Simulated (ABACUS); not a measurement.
Crystal: TbP.

```
Tb P
1.0
     0.00000    2.84400    2.84400
     2.84400    0.00000    2.84400
     2.84400    2.84400    0.00000
Tb P
1 1
Direct
  0.00000 0.00000 0.00000
  0.50000 0.50000 0.50000
```

```yaml
Program: ABACUS 3.10.1
Task: single point
Functional: PBE
Potentials_or_basis: PseudoDojo NC SR 0.4.1 PBE standard, lanthanides 3+ (f in core)
Cutoff: 680 eV
Density_cutoff: 2721 eV
Basis: plane waves
k_mesh: 8 × 8 × 8
Occupations: fermi-dirac, width 0.05 eV
Spin: collinear spin, ferromagnetic start
Starting_moments: "[1.0, 1.0] μB"
```

On this cell: largest force zero by symmetry; net moment 0.00 μB per cell; band gap on the k mesh none (metal or under the smearing width).

The same run follows on a disturbed copy (atoms moved at random, drawn with an rms of 0.05 Å):

```
CELL_PARAMETERS angstrom
0.00000 2.84400 2.84400
2.84400 0.00000 2.84400
2.84400 2.84400 0.00000
ATOMIC_POSITIONS crystal
Tb 0.00399 0.01104 0.98715
P 0.50280 0.50088 0.48724
```

Q: What changes?

A: The energy (extrapolated to zero smearing) moves by +2.4 meV/atom; largest force 0.215 eV/Å; net moment 0.00 μB per cell; band gap on the k mesh none (metal or under the smearing width).

Forces in eV/Å, atoms in the order of the input:
```
Tb  -0.143 -0.016 -0.161
P    0.143  0.016  0.161
```

Caveats: the magnetic or orbital state may not be the lowest; all typed moments are zero, and the program then starts from 1 μB on every atom; spin-orbit coupling is left out, which moves the levels of the heavy elements; the 4f electrons are frozen in the core as for a trivalent ion, so they carry no moment and show no levels; there are fewer bands than atomic start orbitals, so a level may be missed at k points of high symmetry (some runs).

Of two timed runs behind this (PBE single point; inputs of 2 atoms), the shorter took 7.2 s of wall time and the longer 53 s, on 4 MPI ranks of Intel Xeon Platinum 8581C (Emerald Rapids). Launch command: `OMP_NUM_THREADS=1 mpirun -np 4 abacus > log`. The hosts were shared, so the times are rough.
